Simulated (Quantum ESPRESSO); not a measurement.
Runs of Quantum ESPRESSO 7.5 on BeSe. Symmetry: F-43m, No. 216, cubic system. The conventional cell has a = 5.070 Å, b = 5.070 Å, c = 5.070 Å, α = 90.00°, β = 90.00°, γ = 90.00°. Around Se (site symmetry -43m) lie 4 Be at 2.20 Å. Around Be (site symmetry -43m) lie 4 Se at 2.20 Å. 

```csv
task,level,potentials or basis,k mesh,cutoff (eV),SCF threshold,form of the LDA correlation,symmetry,gap on the mesh (eV),pressure (GPa),V0 of scaled cells (Å³/atom),B0 (GPa)
band structure,PBEsol,GBRV 1.5 PBEsol,9 × 9 × 9,612,4e-10 Ry,-,-,2.46,(c),-,-
equation of state,LDA,GBRV 1.5 LDA,9 × 9 × 9,612,4e-10 Ry,PZ81,-,-,-,16.44,84
equation of state,PBEsol,GBRV 1.5 PBEsol,9 × 9 × 9,612,4e-10 Ry,-,-,-,-,(b),80
band structure,r2SCAN,SG15 PBE 1.2,7 × 7 × 7,952,1e-08 Ry,-,off,3.04,(a),-,-
band structure,LDA,GBRV 1.5 LDA,9 × 9 × 9,612,4e-10 Ry,PZ81,-,2.46,0.7,-,-
```

Alike in all rows: no spin polarisation; cell as given; smearing fermi-dirac 0.05 eV.

Estimate the missing entries.

(a) 5.2; (b) 16.90; (c) 3.1.

Caveats: the mesh misses the band edges, which the band path finds closer together (some runs); some levels on the path didn't converge (some runs); the potentials were made for another functional, which shifts forces and pressure (some runs).

A k mesh can miss the band edges, and the runs leave out spin-orbit coupling on Se.

Runs at the PBE level aren't shown here.

Wall times with 2 atoms in the input: PBEsol band structure, 8.3 s; LDA band structure, 8.5 s; LDA equation of state, 24 s; PBEsol equation of state, 24 s; r2SCAN band structure, 41 s. They ran on 2 MPI ranks of AMD EPYC 9R45 (Zen 5). This isn't a like-for-like benchmark. The hosts were shared, so the times are rough.
